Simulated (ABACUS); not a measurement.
# ZnS (F-43m) in ABACUS: a series of runs, part 2 of 2

ABACUS 3.10.1.

### 4 Equation of state, PBE, 18.54 Å³/atom (volume scaled by 0.94)

run_abacus.py

```python
"""ABACUS run from a structure file: ASE reads it, the script writes STRU, KPT and INPUT."""
import re
import subprocess
import spglib
from ase import Atoms
from ase.io import read
from ase.units import Bohr

atoms = read("ZnS.cif")
cell, frac, numbers = spglib.standardize_cell((atoms.cell[:], atoms.get_scaled_positions(), atoms.numbers), to_primitive=True, symprec=1e-4)
atoms = Atoms(numbers=numbers, cell=cell, scaled_positions=frac, pbc=True)  # the primitive cell
atoms = atoms[(-atoms.numbers).argsort(kind="stable")]  # ABACUS lists atoms element by element
pseudo = {'Zn': 'zn_pbe_v1.uspp.F.UPF', 'S': 's_pbe_v1.4.uspp.F.UPF'}
orbital = {}
magmoms = None
kmesh = [7, 7, 7]
params = {
    'suffix': 'ZnS',
    'calculation': 'scf',
    'basis_type': 'pw',
    'pseudo_dir': './',
    'symmetry': 1,
    'dft_functional': 'pbe',
    'ecutwfc': 40,
    'pseudo_rcut': 10,
    'nspin': 1,
    'nbands': 17,
    'ks_solver': 'dav',
    'smearing_method': 'fd',
    'smearing_sigma': 0.00367493,
    'scf_thr': 1e-08,
    'scf_nmax': 100,
    'mixing_type': 'broyden',
    'mixing_beta': 0.7,
    'cal_force': 1,
    'cal_stress': 1,
    'ecutrho': 320,
    'kpar': 4,
}

symbols = atoms.get_chemical_symbols()
elements = list(dict.fromkeys(symbols))
lines = ["ATOMIC_SPECIES"] + [f"{e} {atoms.get_masses()[symbols.index(e)]:.4f} {pseudo[e]}" for e in elements]
if orbital:
    lines += ["", "NUMERICAL_ORBITAL"] + [orbital[e] for e in elements]
lines += ["", "LATTICE_CONSTANT", f"{1 / Bohr:.10f}", "", "LATTICE_VECTORS"]
lines += [" ".join(f"{x:.10f}" for x in v) for v in atoms.cell]
lines += ["", "ATOMIC_POSITIONS", "Direct"]
for e in elements:
    lines += ["", e, "0.0", str(symbols.count(e))]
    for i, p in enumerate(atoms.get_scaled_positions(wrap=False)):
        if symbols[i] == e:
            mag = "" if magmoms is None else " mag " + " ".join(str(x) for x in (magmoms[i] if isinstance(magmoms[i], list) else [magmoms[i]]))
            lines.append(" ".join(f"{x:.10f}" for x in p) + " 1 1 1" + mag)
open("STRU", "w").write("\n".join(lines) + "\n")
open("KPT", "w").write("K_POINTS\n0\nGamma\n%d %d %d 0 0 0\n" % tuple(kmesh))
open("INPUT", "w").write("INPUT_PARAMETERS\n" + "".join(f"{k:<20s}{v}\n" for k, v in params.items()))

done = subprocess.run(['mpirun', '-np', '4', 'abacus'])
if done.returncode:
    raise SystemExit(done.returncode)
log = open("OUT.ZnS/running_scf.log").read()
print("final energy (eV):", re.findall(r"FINAL_ETOT_IS (\S+)", log))
```

ZnS.cif

```cif
data_ZnS
_cell_length_a 5.29368333
_cell_length_b 5.29368333
_cell_length_c 5.29368333
_cell_angle_alpha 90.00000000
_cell_angle_beta 90.00000000
_cell_angle_gamma 90.00000000
_space_group_name_H-M_alt 'F-43m'
_space_group_name_Hall 'F -4 2 3'
_space_group_IT_number 216
loop_
_space_group_symop_operation_xyz
'x,y,z'
'y,-x,-z'
'-x,-y,z'
'-y,x,-z'
'x,-y,-z'
'y,x,z'
'-x,y,-z'
'-y,-x,z'
'z,x,y'
'-z,y,-x'
'z,-x,-y'
'-z,-y,x'
'-z,x,-y'
'z,y,x'
'-z,-x,y'
'z,-y,-x'
'y,z,x'
'-x,-z,y'
'-y,z,-x'
'x,-z,-y'
'-y,-z,x'
'x,z,y'
'y,-z,-x'
'-x,z,-y'
'x,y+1/2,z+1/2'
'y,-x+1/2,-z+1/2'
'-x,-y+1/2,z+1/2'
'-y,x+1/2,-z+1/2'
'x,-y+1/2,-z+1/2'
'y,x+1/2,z+1/2'
'-x,y+1/2,-z+1/2'
'-y,-x+1/2,z+1/2'
'z,x+1/2,y+1/2'
'-z,y+1/2,-x+1/2'
'z,-x+1/2,-y+1/2'
'-z,-y+1/2,x+1/2'
'-z,x+1/2,-y+1/2'
'z,y+1/2,x+1/2'
'-z,-x+1/2,y+1/2'
'z,-y+1/2,-x+1/2'
'y,z+1/2,x+1/2'
'-x,-z+1/2,y+1/2'
'-y,z+1/2,-x+1/2'
'x,-z+1/2,-y+1/2'
'-y,-z+1/2,x+1/2'
'x,z+1/2,y+1/2'
'y,-z+1/2,-x+1/2'
'-x,z+1/2,-y+1/2'
'x+1/2,y,z+1/2'
'y+1/2,-x,-z+1/2'
'-x+1/2,-y,z+1/2'
'-y+1/2,x,-z+1/2'
'x+1/2,-y,-z+1/2'
'y+1/2,x,z+1/2'
'-x+1/2,y,-z+1/2'
'-y+1/2,-x,z+1/2'
'z+1/2,x,y+1/2'
'-z+1/2,y,-x+1/2'
'z+1/2,-x,-y+1/2'
'-z+1/2,-y,x+1/2'
'-z+1/2,x,-y+1/2'
'z+1/2,y,x+1/2'
'-z+1/2,-x,y+1/2'
'z+1/2,-y,-x+1/2'
'y+1/2,z,x+1/2'
'-x+1/2,-z,y+1/2'
'-y+1/2,z,-x+1/2'
'x+1/2,-z,-y+1/2'
'-y+1/2,-z,x+1/2'
'x+1/2,z,y+1/2'
'y+1/2,-z,-x+1/2'
'-x+1/2,z,-y+1/2'
'x+1/2,y+1/2,z'
'y+1/2,-x+1/2,-z'
'-x+1/2,-y+1/2,z'
'-y+1/2,x+1/2,-z'
'x+1/2,-y+1/2,-z'
'y+1/2,x+1/2,z'
'-x+1/2,y+1/2,-z'
'-y+1/2,-x+1/2,z'
'z+1/2,x+1/2,y'
'-z+1/2,y+1/2,-x'
'z+1/2,-x+1/2,-y'
'-z+1/2,-y+1/2,x'
'-z+1/2,x+1/2,-y'
'z+1/2,y+1/2,x'
'-z+1/2,-x+1/2,y'
'z+1/2,-y+1/2,-x'
'y+1/2,z+1/2,x'
'-x+1/2,-z+1/2,y'
'-y+1/2,z+1/2,-x'
'x+1/2,-z+1/2,-y'
'-y+1/2,-z+1/2,x'
'x+1/2,z+1/2,y'
'y+1/2,-z+1/2,-x'
'-x+1/2,z+1/2,-y'
loop_
_atom_site_label
_atom_site_type_symbol
_atom_site_symmetry_multiplicity
_atom_site_Wyckoff_symbol
_atom_site_fract_x
_atom_site_fract_y
_atom_site_fract_z
_atom_site_occupancy
Zn1 Zn 4 c 0.2500000000 0.2500000000 0.2500000000 1
S1 S 4 a 0.0000000000 0.0000000000 0.0000000000 1
```

Potentials or basis: GBRV ultrasoft 1.5 PBE, plane waves.

Launch:

```
$ OMP_NUM_THREADS=1 python run_abacus.py > log
```

running log:

```text
ABACUS v3.10.1

               Atomic-orbital Based Ab-initio Computation at UStc

 ------------------------------------------------------------------------------------

 READING GENERAL INFORMATION
                           global_out_dir = OUT.ZnS/
                           global_in_card = INPUT
                               pseudo_dir = ./
                              orbital_dir =
                                    DSIZE = 4
                                    GSIZE = 1

 READING UNITCELL INFORMATION
                                    ntype = 2
                  lattice constant (Bohr) = 1.88973
              lattice constant (Angstrom) = 1

 READING ATOM TYPE 1
                               atom label = Zn
                      L=0, number of zeta = 1
                      L=1, number of zeta = 1
                      L=2, number of zeta = 1
             number of atom for this type = 1

 READING ATOM TYPE 2
                               atom label = S
                      L=0, number of zeta = 1
                      L=1, number of zeta = 1
                      L=2, number of zeta = 1
             number of atom for this type = 1

[... 343 lines left out ...]
     Energy           Rydberg                 eV
----------------------------------------------------------
 E_KohnSham     -485.7655246741      -6609.1790275267
 E_KS(sigma->0) -485.7655246740      -6609.1790275267
 E_Harris       -485.7664438851      -6609.1915340341
 E_band         -46.2860181352       -629.7535843699
 E_one_elec     -447.0677371960      -6082.6686178328
 E_Hartree      231.1252973962       3144.6209965324
 E_xc           -50.7557554995       -690.5674810874
 E_Ewald        -219.0673293747      -2980.5639251389
 E_entropy(-TS) -0.0000000000        -0.0000000000
 E_descf        0.0000000000         0.0000000000
 E_exx          0.0000000000         0.0000000000
 E_Fermi        0.6354029288         8.6451003569
----------------------------------------------------------

 charge density convergence is achieved
 final etot is -6609.1790275 eV
 EFERMI = 8.6451003569 eV

 STATE ENERGY(eV) AND OCCUPATIONS    NSPIN == 1
 1/5 kpoint (Cartesian) = 0.0000 0.0000 0.0000 (1067 pws)
       1       -117.406     0.00583090
       2       -71.5743     0.00583090
       3       -71.5743     0.00583090
       4       -71.5743     0.00583090
       5       -5.95530     0.00583090
       6        1.04627     0.00583090
[... 9 lines left out ...]
      16        13.9578    4.17439e-49
[... 64 lines left out ...]
       5       -5.73056      0.0349854
       6        1.00936      0.0349854
[... 9 lines left out ...]
      16        14.8296    6.70144e-56
      17        14.8296    6.70144e-56

------------------------------------------------------------------------------------------
 TOTAL-FORCE (eV/Angstrom)
------------------------------------------------------------------------------------------
                       Zn1         0.0000000000         0.0000000000         0.0000000000
                        S1         0.0000000000         0.0000000000         0.0000000000
------------------------------------------------------------------------------------------

----------------------------------------------------------------
 TOTAL-STRESS (KBAR)
----------------------------------------------------------------
        70.7595982881         0.0000000000         0.0000000000
        -0.0000000000        70.7595982881        -0.0000000000
        -0.0000000000        -0.0000000000        70.7595982881
----------------------------------------------------------------
 TOTAL-PRESSURE: 70.759598 KBAR

 --------------------------------------------
 !FINAL_ETOT_IS -6609.1790275266776007 eV
 --------------------------------------------
```

INPUT:

```text
INPUT_PARAMETERS
suffix              ZnS
calculation         scf
basis_type          pw
pseudo_dir          ./
symmetry            1
dft_functional      pbe
ecutwfc             40
pseudo_rcut         10
nspin               1
nbands              17
ks_solver           dav
smearing_method     fd
smearing_sigma      0.00367493
scf_thr             1e-08
scf_nmax            100
mixing_type         broyden
mixing_beta         0.7
cal_force           1
cal_stress          1
ecutrho             320
kpar                4
```

STRU:

```text
ATOMIC_SPECIES
Zn 65.3800 zn_pbe_v1.uspp.F.UPF
S 32.0600 s_pbe_v1.4.uspp.F.UPF

LATTICE_CONSTANT
1.8897261258

LATTICE_VECTORS
0.0000000000 2.6468416650 2.6468416650
2.6468416650 0.0000000000 2.6468416650
2.6468416650 2.6468416650 0.0000000000

ATOMIC_POSITIONS
Direct

Zn
0.0
1
0.2500000000 0.2500000000 0.2500000000 1 1 1

S
0.0
1
0.0000000000 0.0000000000 -0.0000000000 1 1 1
```

Hardware: 4 MPI ranks of Intel Xeon Platinum 8488C (Sapphire Rapids), shared host.

Results:

```yaml
Free_energy: -6609.1790 eV
Pressure: 7.1 GPa
Band_gap_on_the_k_mesh: 2.38 eV, direct
```

### 5 Equation of state, PBE, 19.33 Å³/atom (volume scaled by 0.98)

run_abacus.py is that of step 4.

ZnS.cif, as its differences from that of step 4:

```diff
@@ -1,5 +1,5 @@
 data_ZnS
-_cell_length_a 5.29368333
-_cell_length_b 5.29368333
-_cell_length_c 5.29368333
+_cell_length_a 5.36773045
+_cell_length_b 5.36773045
+_cell_length_c 5.36773045
 _cell_angle_alpha 90.00000000
```

Launch:

```
$ OMP_NUM_THREADS=1 python run_abacus.py > log
```

It converged, with:

```yaml
Free_energy: -6609.2301 eV
Pressure: 3.3 GPa
Band_gap_on_the_k_mesh: 2.19 eV, direct
```

### 6 Equation of state, PBE, 20.12 Å³/atom (volume scaled by 1.02)

run_abacus.py is that of step 5.

ZnS.cif, as its differences from that of step 5:

```diff
@@ -1,5 +1,5 @@
 data_ZnS
-_cell_length_a 5.36773045
-_cell_length_b 5.36773045
-_cell_length_c 5.36773045
+_cell_length_a 5.43978912
+_cell_length_b 5.43978912
+_cell_length_c 5.43978912
 _cell_angle_alpha 90.00000000
```

Potentials or basis: GBRV ultrasoft 1.5 PBE, plane waves.

Launch:

```
$ OMP_NUM_THREADS=1 python run_abacus.py > log
```

Hardware: 4 MPI ranks of Intel Xeon Platinum 8488C (Sapphire Rapids), shared host.

The run converged. Its results:

```
Free energy            : -6609.2474 eV
Pressure               : 0.2 GPa
Band gap on the k mesh : 2.02 eV, direct
```

### 7 Equation of state, PBE, 20.91 Å³/atom (volume scaled by 1.06)

run_abacus.py is that of step 6.

ZnS.cif, as its differences from that of step 6:

```diff
@@ -1,5 +1,5 @@
 data_ZnS
-_cell_length_a 5.43978912
-_cell_length_b 5.43978912
-_cell_length_c 5.43978912
+_cell_length_a 5.50998769
+_cell_length_b 5.50998769
+_cell_length_c 5.50998769
 _cell_angle_alpha 90.00000000
```

Launch:

```
$ OMP_NUM_THREADS=1 python run_abacus.py > log
```

Hardware: 4 MPI ranks of Intel Xeon Platinum 8488C (Sapphire Rapids), shared host.

Results (log left out):

```
Free energy            : -6609.2374 eV
Pressure               : -2.3 GPa
Band gap on the k mesh : 1.86 eV, direct
```

### 8 Equation of state, PBE

This step only gathers the single runs of the series.

What came out:

| Property | Result |
| --- | --- |
| Equilibrium volume | 20.20 Å³/atom |
| Bulk modulus | 69 GPa |
| Pressure derivative of the bulk modulus | 4.4 (rough: it moves with the points fitted) |

Energy against volume, from the lowest point:
| volume (Å³/atom) | energy (meV/atom) |
| --- | --- |
| 18.543 | 34.19 |
| 19.332 | 8.65 |
| 20.121 | 0.00 |
| 20.910 | 5.02 |

### 9 Against experiment

Step 2. A measured gap of ZnS is 3.85 eV (direct; 19 K; quoted in “Electronic, vibrational, and thermodynamic properties of ZnS (zincblende and rocksalt structure)”, 2009, arxiv:0911.5022); the calculated 2.05 eV misses it by -1.80 eV. The value is that of BP86, without temperature or zero-point motion.

Step 3. A measured gap of ZnS is 3.85 eV (direct; 19 K; quoted in “Electronic, vibrational, and thermodynamic properties of ZnS (zincblende and rocksalt structure)”, 2009, arxiv:0911.5022); the calculated 2.10 eV misses it by -1.75 eV. The value is that of PBE, without temperature or zero-point motion. Semilocal functionals fall short of measured gaps as a rule.

Step 8. Against the measured bulk modulus of ZnS, 76.9 GPa (quoted in “Electronic, vibrational, and thermodynamic properties of ZnS (zincblende and rocksalt structure)”, 2009, arxiv:0911.5022), the calculated 69 GPa is off by -9.9 %. The fit is for a static lattice scaled at fixed shape and fixed fractional positions.
